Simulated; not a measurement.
# InGaP2: the cost of one run

Program: an electronic-structure code. Level of theory: DFT PBEsol, scalar-relativistic, plane waves, PAW. These are calculated values, not measurements.

4 further runs of the same task are left out: 2 that didn't finish, 2 set aside as unsound or not needed.

## Step 1: The starting structure

Symmetry: R3m, No. 160, trigonal system. Conventional cell: a = 3.999 Å, b = 3.999 Å, c = 19.687 Å, α = 90.00°, β = 90.00°, γ = 120.00°. In (site symmetry 3m) has 4 P at 2.50 to 2.54 Å in its first shell of neighbours. Ga (site symmetry 3m) is surrounded by 4 P at 2.35 to 2.42 Å. P (site symmetry 3m) is surrounded by 1 Ga at 2.35 Å and 3 In at 2.50 Å. Around P (site symmetry 3m) lie 3 Ga at 2.42 Å and 1 In at 2.54 Å.

Structure file:

```xyz
4
Lattice="1.9996 1.1545 6.5624 -1.9996 1.1545 6.5624 0.0000 -2.3090 6.5624" Properties=species:S:1:pos:R:3 pbc="T T T"
In    0.0000    0.0000    9.8578
Ga    0.0000    0.0000    0.0012
P     0.0000    0.0000    2.3499
P     0.0000    0.0000   12.4003
```

It goes back to an entry of the Materials Project, which need not be the stable form.

It is the result of an earlier relaxation at this level (volume 22.72 Å³/atom; gap on the mesh: 0.66 eV).

## Step 3: Setting up the map

Gamma surface: rigid slide across a plane, one fault a cell; the plane is (0 0 −1) of the conventional cell, and the faces at the cut hold In and P.

First coordinate, slide along a1: 6 values from 0.000 to 0.833, periodic. Second coordinate, slide along a2: 6 values from 0.000 to 0.833, periodic.

Nothing else is relaxed (rigid halves, spacing across the cut fixed). Energies count from the perfect crystal. Points are written as (first, second).

The two vectors of the plane (Å): (-2.000, -3.463, 0.000); (2.000, -3.463, 0.000).

(The set-up runs are not shown.)

## Step 4: Grid point (0/6, 2/6) of the map's two axes

Contents of input.yaml:

```yaml
crystal:
  lattice:
    - [-1.9996386768, -3.463475785, 0.0]
    - [1.9996386768, -3.463475785, 0.0]
    - [0.6665462256, -1.1544919283, 19.687344813]
  atoms:
    - { symbol: In, position: [1.0, 0.9104116064, 0.2687651808] }
    - { symbol: In, position: [0.3333333333, 0.1326338286, 0.6020985141] }
    - { symbol: In, position: [0.6666666667, 0.3548560508, 0.9354318475] }
    - { symbol: Ga, position: [0.0, -0.2560376359, 0.7681129078] }
    - { symbol: Ga, position: [0.3333333333, 0.2995179196, 0.1014462412] }
    - { symbol: Ga, position: [0.6666666667, 0.5217401418, 0.4347795745] }
    - { symbol: P, position: [1.0, 0.7041964026, 0.8874107922] }
    - { symbol: P, position: [0.3333333333, 0.2597519581, 0.2207441256] }
    - { symbol: P, position: [0.6666666667, 0.4819741804, 0.5540774589] }
    - { symbol: P, position: [1.0, 0.8673632936, 0.3979101191] }
    - { symbol: P, position: [0.3333333333, 0.0895855158, 0.7312434525] }
    - { symbol: P, position: [0.6666666667, 0.6451410714, 0.0645767858] }
basis:
  ecutwfc: 420
kpoints:
  mp_grid: { grid: [8, 8, 2] }
hamiltonian:
  xc: pbesol
  pseudopotentials: { kind: paw, paw: { folder: soft_1 } }
scf:
  occupations: { method: gaussian, width: 0.05 }
output:
  forces: true
  stress: true
  eigenvalues: true
```

Run with:

```console
$ dft run input.yaml --threads 2 --pin off --max-ram 4096MiB --backend cpu --events-out ev --progress --plain --runs-dir out
```

**Question.** How long does this run take on 2 threads of Arm Neoverse N1, shared host, and how much memory does it need?

About 2 min, with a peak of 1.1 GiB.
